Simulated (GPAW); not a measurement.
# TaN (P6_3/mmc) in GPAW: further runs

The runs below take TaN through relaxation of cell and atoms, with LDA.

Everything below comes from runs of GPAW 26.7.0. Logs are shortened: lines on timing, memory, paths and dates and some standing lists are left out, and cuts for length are marked. The log counts tension as positive stress, the text compression.

**1. The crystal as given**

It takes space group P6_3/mmc (No. 194, hexagonal). Conventional cell: a = 2.922 Å, b = 2.922 Å, c = 5.917 Å, α = 90.00°, β = 90.00°, γ = 120.00°. Ta (site symmetry -3m) has 6 N at 2.24 Å as nearest neighbours. Around N (site symmetry -6m2) lie 6 Ta at 2.24 Å.

The cell comes from a database or a generator and needn't be the stable form of this composition.

**2. Relaxation of cell and atoms, LDA**

Contents of run.py:

```python
from ase.filters import FrechetCellFilter
from ase.io import read, write
from ase.optimize import BFGS
from gpaw import GPAW, PW

atoms = read('POSCAR')

calc = GPAW(mode=PW(800),
            xc='LDA',
            kpts={'size': (7, 7, 4), 'gamma': True},
            occupations={'name': 'fermi-dirac', 'width': 0.05},
            nbands=34,
            convergence={'density': 1e-05, 'forces': 0.0001},
            maxiter=150,
            txt='gpaw.txt')
atoms.calc = calc
opt = BFGS(FrechetCellFilter(atoms), trajectory='relax.traj', logfile='-')
done = opt.run(fmax=0.02, steps=60)
calc.write('gs.gpw')
write('result.traj', atoms)
print('Converged:', done)
print('Cell:', atoms.cell.cellpar().round(4))
print('Volume:', round(atoms.get_volume(), 4))
print(atoms.get_scaled_positions().round(5))
```

Contents of POSCAR:

```
TaN
1.0
    2.9217699809      0.0000000000      0.0000000000
   -1.4608849905      2.5303270275      0.0000000000
    0.0000000000      0.0000000000      5.9165150000
Ta N
2 2
Direct
    0.0000000000      0.0000000000      0.5000000000
    0.0000000000      0.0000000000      0.0000000000
    0.3333333333      0.6666666667      0.2500000000
    0.6666666667      0.3333333333      0.7500000000
```

Potentials or basis: the program's PAW data sets (release 1.2.1) made for this functional, pw.

On the command line:

```bash
$ OMP_NUM_THREADS=1 python run.py
```

gpaw.txt:

```text
__  _  _
 | _ |_)|_||  |
 |__||  | ||/\| - 26.7.0

Input parameters:
  mode=PW(ecut=800.0),
  convergence={'density': 1e-05, 'forces': 0.0001},
  kpts=MonkhorstPack(size=(7, 7, 4), gamma=True),
  maxiter=150,
  nbands=34,
  occupations=Occupations(name='fermi-dirac', width=0.05),
  xc=XC(name='LDA')

Diagonalizing LCAO Hamiltonian
Converting LCAO to pw mode

           N

       Ta
        N

       Ta

Atoms  # Å, Bohr magnetons
|   | symbol |         x |        y |        z |    initial magnetic moments |
|---|--------|-----------|----------|----------|-----------------------------|
| 0 |     Ta |  0.000000 | 0.000000 | 2.958258 | ( 0.0000,  0.0000,  0.0000) |
| 1 |     Ta |  0.000000 | 0.000000 | 0.000000 | ( 0.0000,  0.0000,  0.0000) |
| 2 |      N | -0.000000 | 1.686885 | 1.479129 | ( 0.0000,  0.0000,  0.0000) |
| 3 |      N |  1.460885 | 0.843442 | 4.437386 | ( 0.0000,  0.0000,  0.0000) |

Unit cell  # Å
| periodic |         x |        y |        z |  lengths |     angles |
|----------|-----------|----------|----------|----------|------------|
|      yes |  2.921770 | 0.000000 | 0.000000 | 2.921770 |  90.000000 |
|      yes | -1.460885 | 2.530327 | 0.000000 | 2.921770 |  90.000000 |
|      yes |  0.000000 | 0.000000 | 5.916515 | 5.916515 | 120.000000 |

Number of symmetries: 12
Symmetry operations  # r_c * U_cc + t_c -> r_c
|    | kind |            matrix            |
|----|------|------------------------------|
|  0 |  σ   |  1, 1, 0,  0,-1, 0,  0, 0, 1 |
|  1 |  S6  |  1, 1, 0, -1, 0, 0,  0, 0,-1 |
|  2 |  E   |  1, 0, 0,  0, 1, 0,  0, 0, 1 |
|  3 |  C2  |  1, 0, 0, -1,-1, 0,  0, 0,-1 |
|  4 |  C2  |  0, 1, 0,  1, 0, 0,  0, 0,-1 |
|  5 |  C3  |  0, 1, 0, -1,-1, 0,  0, 0, 1 |
|  6 |  S6  |  0,-1, 0,  1, 1, 0,  0, 0,-1 |
|  7 |  σ   |  0,-1, 0, -1, 0, 0,  0, 0, 1 |
|  8 |  σ   | -1, 0, 0,  1, 1, 0,  0, 0, 1 |
|  9 |  i   | -1, 0, 0,  0,-1, 0,  0, 0,-1 |
| 10 |  C3  | -1,-1, 0,  1, 0, 0,  0, 0, 1 |
| 11 |  C2  | -1,-1, 0,  0, 1, 0,  0, 0,-1 |
[... 192 lines left out ...]
No gap
No difference between direct/indirect transitions

Stress tensor  # eV/Ang^3
|        x |         y |         z |
|----------|-----------|-----------|
| 0.112871 |  0.000000 |  0.000000 |
| 0.000000 |  0.112871 | -0.000000 |
| 0.000000 | -0.000000 |  0.119147 |

Forces  # eV/Ang
|        x |       y |        z |
|----------|---------|----------|
|  0.00000 | 0.00000 |  0.00000 |  # Ta   0
|  0.00000 | 0.00000 |  0.00000 |  # Ta   1
|  0.00000 | 0.00000 |  0.00001 |  # N    2
| -0.00000 | 0.00000 | -0.00001 |  # N    3

Interpolating wave functions to new cell

           N

       Ta
        N

       Ta

Atoms  # Å, Bohr magnetons
|   | symbol |         x |        y |        z |    initial magnetic moments |
|---|--------|-----------|----------|----------|-----------------------------|
| 0 |     Ta | -0.000000 | 0.000000 | 2.944524 | ( 0.0000,  0.0000,  0.0000) |
| 1 |     Ta | -0.000000 | 0.000000 | 0.000000 | ( 0.0000,  0.0000,  0.0000) |
| 2 |      N | -0.000000 | 1.679465 | 1.472262 | ( 0.0000,  0.0000,  0.0000) |
| 3 |      N |  1.454459 | 0.839733 | 4.416786 | ( 0.0000,  0.0000,  0.0000) |

Unit cell  # Å
| periodic |         x |         y |         z |  lengths |     angles |
|----------|-----------|-----------|-----------|----------|------------|
|      yes |  2.908919 | -0.000000 | -0.000000 | 2.908919 |  90.000000 |
|      yes | -1.454459 |  2.519198 |  0.000000 | 2.908919 |  90.000000 |
|      yes | -0.000000 |  0.000000 |  5.889048 | 5.889048 | 120.000000 |

Number of symmetries: 12
Symmetry operations  # r_c * U_cc + t_c -> r_c
|    | kind |            matrix            |
|----|------|------------------------------|
|  0 |  σ   |  1, 1, 0,  0,-1, 0,  0, 0, 1 |
|  1 |  S6  |  1, 1, 0, -1, 0, 0,  0, 0,-1 |
|  2 |  E   |  1, 0, 0,  0, 1, 0,  0, 0, 1 |
|  3 |  C2  |  1, 0, 0, -1,-1, 0,  0, 0,-1 |
|  4 |  C2  |  0, 1, 0,  1, 0, 0,  0, 0,-1 |
|  5 |  C3  |  0, 1, 0, -1,-1, 0,  0, 0, 1 |
|  6 |  S6  |  0,-1, 0,  1, 1, 0,  0, 0,-1 |
|  7 |  σ   |  0,-1, 0, -1, 0, 0,  0, 0, 1 |
|  8 |  σ   | -1, 0, 0,  1, 1, 0,  0, 0, 1 |
|  9 |  i   | -1, 0, 0,  0,-1, 0,  0, 0,-1 |
| 10 |  C3  | -1,-1, 0,  1, 0, 0,  0, 0, 1 |
| 11 |  C2  | -1,-1, 0,  0, 1, 0,  0, 0,-1 |
[... 171 lines left out ...]
|         11 |         8.954 |     2.000 |
|         12 |         8.954 |     2.000 |
|         13 |         9.498 |     2.000 |
|         14 |        10.312 |     2.000 |
|         15 |        11.822 |     2.000 |
|         16 |        11.822 |     2.000 |
[... 8 lines left out ...]
|         25 |        19.791 |     0.000 |
|         26 |        19.791 |     0.000 |
|        ... |               |           |
|         33 |        30.974 |     0.000 |

No gap
No difference between direct/indirect transitions

Stress tensor  # eV/Ang^3
|         x |        y |         z |
|-----------|----------|-----------|
|  0.089176 | 0.000000 | -0.000000 |
|  0.000000 | 0.089176 |  0.000000 |
| -0.000000 | 0.000000 |  0.090346 |

Forces  # eV/Ang
|        x |        y |        z |
|----------|----------|----------|
|  0.00000 | -0.00000 |  0.00000 |  # Ta   0
|  0.00000 | -0.00000 |  0.00000 |  # Ta   1
| -0.00000 |  0.00000 | -0.00001 |  # N    2
|  0.00000 | -0.00000 |  0.00001 |  # N    3

Interpolating wave functions to new cell

           N

       Ta
        N
[... 206 lines left out ...]
|         11 |         9.476 |     2.000 |
|         12 |         9.476 |     2.000 |
|         13 |        10.031 |     2.000 |
|         14 |        10.973 |     2.000 |
|         15 |        12.491 |     2.000 |
|         16 |        12.491 |     2.000 |
[... 8 lines left out ...]
|         25 |        20.871 |     0.000 |
|         26 |        20.871 |     0.000 |
|        ... |               |           |
|         33 |        32.112 |     0.000 |

No gap
No difference between direct/indirect transitions

Stress tensor  # eV/Ang^3
|         x |         y |         z |
|-----------|-----------|-----------|
| -0.001487 | -0.000000 | -0.000000 |
| -0.000000 | -0.001487 |  0.000000 |
| -0.000000 |  0.000000 | -0.017165 |

Forces  # eV/Ang
|        x |        y |        z |
|----------|----------|----------|
|  0.00000 |  0.00000 |  0.00000 |  # Ta   0
| -0.00000 | -0.00000 |  0.00000 |  # Ta   1
| -0.00000 | -0.00000 |  0.00001 |  # N    2
|  0.00000 |  0.00000 | -0.00001 |  # N    3

Interpolating wave functions to new cell

           N

       Ta
        N
[... 407 lines left out ...]
convergence criteria:
- Maximum integral of absolute [dens]ity change: 1e-05 electrons / valence electron
- Maximum change in the atomic [forces] across last 2 cycles: 0.0001 eV/Ang OR
Maximum error relative to the maximum force is below inf
- Maximum [total energy] change in last 3 cyles: 0.0005 eV / valence electron
- Maximum integral of absolute [eigenst]ate change: 4e-08 eV^2 / valence electron
maximum number of iterations: 150

SCF iterations
|iter     | |      energy | eigst |  dens |force |
|---------|-|-------------|-------|-------|------|
|iter:   1| |  -45.106092 | -3.87 |       |      |
|iter:   2| |  -45.106092 | -6.78 | -3.35 |      |
|iter:   3| |  -45.106098c| -6.34 | -3.38 |      |
|iter:   4| |  -45.106093c| -7.15 | -4.03 |      |
|iter:   5| |  -45.106095c| -7.80c| -4.21 |      |
|iter:   6| |  -45.106095c| -7.84c| -4.52 |      |
|iter:   7| |  -45.106095c| -8.12c| -4.64 |      |
|iter:   8| |  -45.106095c| -9.28c| -5.53c|      |
|iter:   9| |  -45.106095c|-10.17c| -6.03c|-4.32c|

Converged in 9 steps
Energy contributions relative to reference atoms: (reference = -850786.388051)

Energy contributions:
  Kinetic:          49.893514
  Coulomb:         -49.190756
  Zero:             -0.357324
  External:          0.000000
  Xc:              -45.446050
  Entropy:          -0.010959
  Spinorbit:         0.000000
  ----------------------------
  Free energy:     -45.111575
  Extrapolated:    -45.106095

dipole moment: (-10.296604, -17.834241, -20.865438)  # |e|*Ang

Fermi level: 14.393
Eigenvalues  # (at kpt = [0.000, 0.000, 0.000])
| band index |      eig [eV] | occ [0-2] |
|------------|---------------|-----------|
|          0 |       -53.672 |     2.000 |
|        ... |               |           |
|         11 |         9.449 |     2.000 |
|         12 |         9.449 |     2.000 |
|         13 |         9.988 |     2.000 |
|         14 |        10.921 |     2.000 |
|         15 |        12.449 |     2.000 |
|         16 |        12.449 |     2.000 |
[... 13 lines left out ...]
No gap
No difference between direct/indirect transitions

Stress tensor  # eV/Ang^3
|        x |         y |         z |
|----------|-----------|-----------|
| 0.004354 |  0.000000 |  0.000000 |
| 0.000000 |  0.004354 | -0.000000 |
| 0.000000 | -0.000000 | -0.005170 |

Forces  # eV/Ang
|       x |        y |        z |
|---------|----------|----------|
| 0.00000 |  0.00000 |  0.00000 |  # Ta   0
| 0.00000 |  0.00000 |  0.00000 |  # Ta   1
| 0.00000 |  0.00000 |  0.00001 |  # N    2
| 0.00000 | -0.00000 | -0.00001 |  # N    3

Interpolating wave functions to new cell

           N

       Ta
        N

       Ta

Atoms  # Å, Bohr magnetons
|   | symbol |         x |         y |         z |    initial magnetic moments |
|---|--------|-----------|-----------|-----------|-----------------------------|
| 0 |     Ta | -0.000000 |  0.000000 |  2.909778 | ( 0.0000,  0.0000,  0.0000) |
| 1 |     Ta |  0.000000 | -0.000000 | -0.000000 | ( 0.0000,  0.0000,  0.0000) |
| 2 |      N | -0.000000 |  1.654515 |  1.454889 | ( 0.0000,  0.0000,  0.0000) |
| 3 |      N |  1.432852 |  0.827257 |  4.364667 | ( 0.0000,  0.0000,  0.0000) |
[... 216 lines left out ...]
Stress tensor  # eV/Ang^3
|        x |        y |        z |
|----------|----------|----------|
| 0.001236 | 0.000000 | 0.000000 |
| 0.000000 | 0.001236 | 0.000000 |
| 0.000000 | 0.000000 | 0.000589 |

Forces  # eV/Ang
|        x |        y |        z |
|----------|----------|----------|
|  0.00000 |  0.00000 |  0.00000 |  # Ta   0
|  0.00000 |  0.00000 |  0.00000 |  # Ta   1
| -0.00000 | -0.00000 | -0.00003 |  # N    2
| -0.00000 |  0.00000 |  0.00003 |  # N    3

# Writing to gs.gpw (mode='')
```

It took 3.2 min on 1 thread of Arm Neoverse V1, shared host; peak memory 0.36 GiB.

What came out:

```
Free energy                            : -45.1119 eV
Relaxed volume                         : 10.35 Å³/atom
Relaxed cell                           : a = 2.866 Å, b = 2.866 Å, c = 5.820 Å, α = 90.00°, β = 90.00°, γ = 120.00°
Space group after relaxing (to 0.05 Å) : P6_3/mmc (No. 194)
Energy gained by relaxing              : 33.4 meV/atom
Ionic steps                            : 6
Pressure after relaxing                : -0.2 GPa
Band gap on the k mesh                 : none (metal or under the smearing width)
```

Step by step:
| step | energy change (eV) | largest force (eV/Å) | pressure (GPa) | volume (Å³) |
| --- | --- | --- | --- | --- |
| 1 | 0.0000 | 0.0000 | -18.42 | 43.74 |
| 2 | -0.0576 | 0.0000 | -14.35 | 43.16 |
| 3 | -0.1320 | 0.0000 | 1.08 | 41.27 |
| 4 | -0.1330 | 0.0000 | -0.06 | 41.39 |
| 5 | -0.1333 | 0.0000 | -0.19 | 41.40 |
| 6 | -0.1337 | 0.0000 | -0.16 | 41.39 |

Final structure:
```cif
data_structure
_symmetry_space_group_name_H-M 'P 1'
_symmetry_Int_Tables_number 1
_cell_length_a 2.8657
_cell_length_b 2.8657
_cell_length_c 5.8196
_cell_angle_alpha 90.000
_cell_angle_beta 90.000
_cell_angle_gamma 120.000
_cell_volume 41.39
loop_
_atom_site_label
_atom_site_type_symbol
_atom_site_fract_x
_atom_site_fract_y
_atom_site_fract_z
_atom_site_occupancy
Ta1 Ta 0.00000 0.00000 0.50000 1
Ta2 Ta 0.00000 0.00000 0.00000 1
N1 N 0.33333 0.66667 0.25000 1
N2 N 0.66667 0.33333 0.75000 1
```

Levels at points of the mesh, in eV from the Fermi level:
| k point | band 14 | band 15 | band 16 | band 17 | band 18 | band 19 | band 20 | band 21 | band 22 | band 23 |
| --- | --- | --- | --- | --- | --- | --- | --- | --- | --- | --- |
| (0.00, 0.00, 0.00) | -4.41 | -3.47 | -1.92 | -1.92 | -0.19 | -0.19 | 0.66 | 0.66 | 2.56 | 3.95 |
| (0.00, 0.00, 0.50) | -3.91 | -3.91 | -3.91 | -0.63 | -0.63 | 1.12 | 1.12 | 1.12 | 1.12 | 4.61 |

Caveat: the real-space grid changes only in steps as the cell moves.

**3. Relaxation of cell and atoms, LDA, target pressure 2 GPa, at which the enthalpy is minimised**

run.py: that of step 2 with these lines changed.

```diff
@@ -3,5 +3,6 @@
 from ase.optimize import BFGS
+from ase.units import GPa
 from gpaw import GPAW, PW
 
-atoms = read('POSCAR')
+atoms = read('TaN.xyz')
 
@@ -16,3 +17,3 @@
 atoms.calc = calc
-opt = BFGS(FrechetCellFilter(atoms), trajectory='relax.traj', logfile='-')
+opt = BFGS(FrechetCellFilter(atoms, scalar_pressure=2 * GPa), trajectory='relax.traj', logfile='-')
 done = opt.run(fmax=0.02, steps=60)
```

Contents of TaN.xyz:

```xyz
4
Lattice="2.9217699809 0.0000000000 0.0000000000 -1.4608849905 2.5303270275 0.0000000000 0.0000000000 0.0000000000 5.9165150000" Properties=species:S:1:pos:R:3 pbc="T T T"
Ta     0.0000000000      0.0000000000      2.9582575000
Ta     0.0000000000      0.0000000000      0.0000000000
N     -0.0000000002      1.6868846851      1.4791287500
N      1.4608849906      0.8434423424      4.4373862500
```

Potentials or basis: the program's PAW data sets (release 1.2.1) made for this functional, pw.

On the command line:

```bash
$ OMP_NUM_THREADS=1 python run.py
```

It took 3.3 min on 1 thread of Arm Neoverse V1, shared host; peak memory 0.36 GiB.

It converged, with:

```
Free energy                                            : -45.1098 eV
Relaxed volume                                         : 10.29 Å³/atom
Relaxed cell                                           : a = 2.860 Å, b = 2.860 Å, c = 5.811 Å, α = 90.00°, β = 90.00°, γ = 120.00°
Space group after relaxing (to 0.05 Å)                 : P6_3/mmc (No. 194)
Energy change on relaxing (the enthalpy is what falls) : -32.9 meV/atom
Ionic steps                                            : 6
Pressure after relaxing                                : 1.8 GPa
Band gap on the k mesh                                 : none (metal or under the smearing width)
```

The path:
```tsv
step	energy change (eV)	largest force (eV/Å)	pressure (GPa)	volume (Å³)
1	0.0000	0.0000	-18.42	43.74
2	-0.0629	0.0000	-13.89	43.09
3	-0.1278	0.0000	3.31	41.03
4	-0.1309	0.0000	1.93	41.17
5	-0.1314	0.0000	1.80	41.18
6	-0.1316	0.0000	1.84	41.17
```

Final structure:
```xyz
4
Lattice="2.8601 0.0000 0.0000 -1.4300 2.4769 0.0000 0.0000 0.0000 5.8112" Properties=species:S:1:pos:R:3 pbc="T T T"
Ta    0.0000    0.0000    2.9056
Ta    0.0000    0.0000    0.0000
N     0.0000    1.6513    1.4528
N     1.4300    0.8256    4.3584
```

Levels at points of the mesh, in eV from the Fermi level:
```
           k point  band 14  band 15  band 16  band 17  band 18  band 19  band 20  band 21  band 22  band 23
(0.00, 0.00, 0.00)    -4.43    -3.48    -1.93    -1.93    -0.19    -0.19     0.66     0.66     2.57     4.01
(0.00, 0.00, 0.50)    -3.93    -3.93    -3.93    -0.64    -0.64     1.13     1.13     1.13     1.13     4.64
```

Caveat: the real-space grid changes only in steps as the cell moves. The run has no spin-orbit coupling, so splittings on Ta are missing.
